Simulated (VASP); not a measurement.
**BiClO: dielectric tensor with LDA**

Crystal: BiClO.

```
Bi Cl O
1.0
     3.85396    0.00000    0.00000
     0.00000    3.85396    0.00000
     0.00000    0.00000    7.15926
Bi Cl O
2 2 2
Direct
  0.50000 0.00000 0.32468
  0.00000 0.50000 0.67532
  0.00000 0.50000 0.14445
  0.50000 0.00000 0.85555
  0.00000 0.00000 0.50000
  0.50000 0.50000 0.50000
```

| Property | Result |
| --- | --- |
| Program | VASP 6.6.1 |
| Task | dielectric tensor |
| Functional | LDA |
| Potentials or basis | VASP PAW LDA potentials, release 64 (Bi_d, Cl, O) |
| Cutoff | 600 eV |
| k mesh | 10 × 10 × 6 |
| Occupations | gaussian, width 0.03 eV |
| Spin | no spin polarisation |
| Monkhorst-Pack mesh | yes |
| Further INCAR settings | ALGO = Fast; EDIFF = 1e-08 |

```
Electronic dielectric tensor (diagonal) : 6.85, 6.85, 5.59
Born charges (mean of the diagonal)     : Bi +4.85; Cl -1.90; O -2.95 e
```

Levels at points of the mesh, in eV from the valence-band top:
| k point | band 24 | band 25 | band 26 | band 27 | band 28 | band 29 | band 30 | band 31 | band 32 | band 33 |
| --- | --- | --- | --- | --- | --- | --- | --- | --- | --- | --- |
| (0.05, 0.05, 0.08) | -1.35 | -1.11 | -1.07 | -0.90 | -0.66 | 3.36 | 3.93 | 5.21 | 5.43 | 6.81 |

Electronic dielectric tensor:
```
6.85 0.00 0.00
0.00 6.85 0.00
0.00 0.00 5.59
```

Born effective charge tensors (e):
atom 1, Bi
```
5.38 0.00 0.00
0.00 5.38 0.00
0.00 0.00 3.79
```
atom 2, Bi
```
5.38 0.00 0.00
0.00 5.38 0.00
0.00 0.00 3.79
```
atom 3, Cl
```
-2.09  0.00  0.00
 0.00 -2.09  0.00
 0.00  0.00 -1.51
```
atom 4, Cl
```
-2.09  0.00  0.00
 0.00 -2.09  0.00
 0.00  0.00 -1.51
```
atom 5, O
```
-3.28  0.00  0.00
 0.00 -3.28  0.00
 0.00  0.00 -2.28
```
atom 6, O
```
-3.28  0.00  0.00
 0.00 -3.28  0.00
 0.00  0.00 -2.28
```

Run time: 12 min on 2 MPI ranks on Intel(R) Xeon(R) 6975P-C (Granite Rapids) (shared host), peak memory 0.8 GiB a rank.

Caveat: spin-orbit coupling is left out, which moves the levels of the heavy elements.
